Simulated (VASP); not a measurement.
A run of VASP 6.6.1 is set up as follows.

File POSCAR:

```
GaAs
1.0
    3.9935904432      0.0000000000      0.0000000000
   -1.9967952216      3.4585507761      0.0000000000
    0.0000000000      0.0000000000      6.5861091900
As Ga
2 2
Direct
    0.6666666667      0.3333333333      0.8740159000
    0.3333333333      0.6666666667      0.3740159000
    0.6666666667      0.3333333333      0.4999841000
    0.3333333333      0.6666666667      0.9999841000
```

INCAR.step1

```
  ALGO = Normal
  EDIFF = 1E-5
  ENCUT = 520
  GGA = PE
  ISIF = 2
  ISMEAR = -1
  LASPH = T
  LCHARG = F
  LREAL = F
  LWAVE = T
  NELM = 100
  PREC = Accurate
  SIGMA = 0.05
```

The input INCAR.step2:

```
  ALGO = Normal
  EDIFF = 1E-6
  ENCUT = 520
  ISIF = 2
  ISMEAR = -1
  ISTART = 1
  LASPH = T
  LCHARG = F
  LREAL = F
  LWAVE = F
  METAGGA = MBJ
  NELM = 100
  PREC = Accurate
  SIGMA = 0.05
```

File KPOINTS:

```
k-points
0
Gamma
  8 8 4
```

Contents of KPOINTS_OPT:

```
path GMKGALHA,LM,KH
10
line-mode
reciprocal
 0.0000000000  0.0000000000  0.0000000000  G
 0.5000000000  0.0000000000  0.0000000000  M

 0.5000000000  0.0000000000  0.0000000000  M
 0.3333333333  0.3333333333  0.0000000000  K

 0.3333333333  0.3333333333  0.0000000000  K
 0.0000000000  0.0000000000  0.0000000000  G

 0.0000000000  0.0000000000  0.0000000000  G
 0.0000000000  0.0000000000  0.5000000000  A

 0.0000000000  0.0000000000  0.5000000000  A
 0.5000000000  0.0000000000  0.5000000000  L

 0.5000000000  0.0000000000  0.5000000000  L
 0.3333333333  0.3333333333  0.5000000000  H

 0.3333333333  0.3333333333  0.5000000000  H
 0.0000000000  0.0000000000  0.5000000000  A

 0.5000000000  0.0000000000  0.5000000000  L
 0.5000000000  0.0000000000  0.0000000000  M

 0.3333333333  0.3333333333  0.0000000000  K
 0.3333333333  0.3333333333  0.5000000000  H
```

Potentials or basis: VASP PAW PBE potentials, release 64 (As, Ga_d).

Launch:

```bash
$ cat potpaw_PBE.64/As/POTCAR potpaw_PBE.64/Ga_d/POTCAR > POTCAR
$ cp INCAR.step1 INCAR
$ mpirun -np 1 vasp_std > vasp.out
$ cp INCAR.step2 INCAR
$ mpirun -np 1 vasp_std > vasp.out
```

(1) Predict the band gap along the path.

(2) What does it give for the band gap on the k mesh?

Answers

(1) 1.50 eV, direct.

(2) 1.50 eV, direct.

The TB-mBJ band structure behind this (4 atoms in its input) took 9.6 min of wall time on one MPI rank of Intel Xeon Platinum 8375C (Ice Lake). The host was shared with other jobs.
